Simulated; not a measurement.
The system is Cu2S.

```
CELL_PARAMETERS angstrom
0.00000 2.77648 2.77648
2.77648 0.00000 2.77648
2.77648 2.77648 0.00000
ATOMIC_POSITIONS crystal
Cu 0.25000 0.25000 0.25000
Cu 0.75000 0.75000 0.75000
S 0.00000 0.00000 0.00000
```

The cell comes from a database or a generator and needn't be the stable form of this composition.

- Program: an electronic-structure code
- Task: relaxation of cell and atoms
- Functional: LDA
- Potentials or basis: JTH PAW LDA
- Cutoff: 1350 eV
- Density cutoff: 6750 eV
- k mesh: 8 × 8 × 8
- Occupations: fermi-dirac, width 0.1 eV
- Spin: collinear spin, antiferromagnetic start
- Starting moments: [0.6, -0.6, 0.0] μB

At the start: volume 14.27 Å³/atom.

Problem. How do energy, volume and symmetry change on relaxing?

Solution. It ends after 6 steps and the volume is 13.22 Å³/atom (-7.3 %); space group Fm-3m (No. 225, to 0.05 Å); moment 0.00 μB per cell.

The path:
```
step  energy change (eV)  largest force (eV/Å)  volume (Å³)
   1              0.0000                0.0000        42.81
   2             -0.0666                0.0000        41.17
   3             -0.0883                0.0000        39.41
   4             -0.0889                0.0000        39.68
   5             -0.0889                0.0000        39.66
   6             -0.0883                0.0000        39.66
```

Final structure:
```cif
data_structure
_symmetry_space_group_name_H-M 'P 1'
_symmetry_Int_Tables_number 1
_cell_length_a 3.8279
_cell_length_b 3.8279
_cell_length_c 3.8279
_cell_angle_alpha 60.000
_cell_angle_beta 60.000
_cell_angle_gamma 60.000
_cell_volume 39.66
loop_
_atom_site_label
_atom_site_type_symbol
_atom_site_fract_x
_atom_site_fract_y
_atom_site_fract_z
_atom_site_occupancy
Cu1 Cu 0.25000 0.25000 0.25000 1
Cu2 Cu 0.75000 0.75000 0.75000 1
S1 S 0.00000 0.00000 0.00000 1
```

Caveat: the plane-wave basis is chosen anew once the cell has moved, so the energies of steps on either side of that aren't comparable; the starting moments weren't kept.

Timing: a run of the LDA cell relaxation behind this (3 atoms in its input) took 2.5 min of wall time on 2 threads of AMD EPYC 7R43 (Zen 3). The command was `dft run input.yaml --threads 2 --pin off --max-ram 5120MiB --backend cpu --events-out ev --progress --plain --runs-dir out`. The host was shared with other jobs. The program was a development build.
